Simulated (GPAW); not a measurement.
Runs of GPAW 26.7.0 on Pb. It takes space group Fm-3m (No. 225, cubic). The conventional cell has a = 4.950 Å, b = 4.950 Å, c = 4.950 Å, α = 90.00°, β = 90.00°, γ = 90.00°. Pb (site symmetry m-3m) is surrounded by 12 Pb at 3.50 Å. 

```csv
task,level,potentials or basis,spin,cell,smearing,band path,band points,spin axis theta (degrees),spin axis phi (degrees),optimizer,gap on the mesh (eV),pressure (GPa)
band structure,PBEint,"PAW data sets generated in the run's folder for this functional, pw","SOC, no magnetisation",as given,fermi-dirac 0.05 eV,"GXWKGLUWLK,UX",60,0,0,-,-,-0.2
single point,PBE,"GPAW PAW data sets (gpaw-data 1.2.1), pw",off,as given,gaussian 0.011 eV,-,-,-,-,-,none,2.0
band structure,SOGGA,"PAW data sets generated in the run's folder for this functional, pw","SOC, no magnetisation",as given,fermi-dirac 0.05 eV,"GXWKGLUWLK,UX",80,0,0,-,-,-1.0
relaxation of cell and atoms,RPBE,"the program's PAW data sets (release 1.2.1) made for this functional, pw",off,relaxed to 10 GPa,fermi-dirac 0.05 eV,-,-,-,-,LBFGS,none,10.0
relaxation of cell and atoms,PBE,"GPAW PAW data sets (gpaw-data 1.2.1), pw",off,relaxed,fermi-dirac 0.05 eV,-,-,-,-,FIRE,none,-0.1
band structure,BLYP,"PAW data sets generated in the run's folder for this functional, pw",off,as given,fermi-dirac 0.05 eV,"GXWKGLUWLK,UX",100,-,-,-,-,5.6
single point,PBE,"GPAW PAW data sets (gpaw-data 1.2.1), pw",off,as given,gaussian 0.028 eV,-,-,-,-,-,none,2.0
band structure,r2SCAN,"GPAW PAW data sets (gpaw-data 1.2.1), pw",off,as given,fermi-dirac 0.05 eV,"GXWKGLUWLK,UX",60,-,-,-,-,(a)
band structure,mBEEF,"GPAW PAW data sets (gpaw-data 1.2.1), pw","SOC, no magnetisation",as given,fermi-dirac 0.05 eV,"GXWKGLUWLK,UX",100,0,0,-,-,-0.1
```

Alike in all rows: k mesh 9 × 9 × 9; cutoff (eV) 600.

Q: Fill in the values left out.

A: (a) 1.0.

Caveats: spin-orbit coupling was added after a scalar SCF, so levels and gaps hold it while energy, forces, pressure and moments don't (some runs); this program's spin-orbit splittings come out too wide for heavy elements (some runs); the real-space grid changes only in steps as the cell moves (some runs); spin-orbit coupling is left out, which moves the levels of the heavy elements (some runs); the PAW data sets were made with another functional, which shifts forces and pressure a little (some runs).

A k mesh can miss the band edges, and rows without SOC leave out spin-orbit coupling on Pb.

A gap of «none» marks a metal or a gap under the smearing width.

Time and hardware: 9 timed runs behind this took 7 to 75 s of wall time each (median 26 s), on one thread of Arm Neoverse V1. Of these: PBE single point (2 runs), 7 to 7.2 s each; PBEint band structure, 22 s; BLYP band structure, 26 s; RPBE cell relaxation, 28 s; mBEEF band structure, 74 s; PBE cell relaxation, 75 s. This isn't a like-for-like benchmark. The hosts were shared with other jobs, which can slow a run.
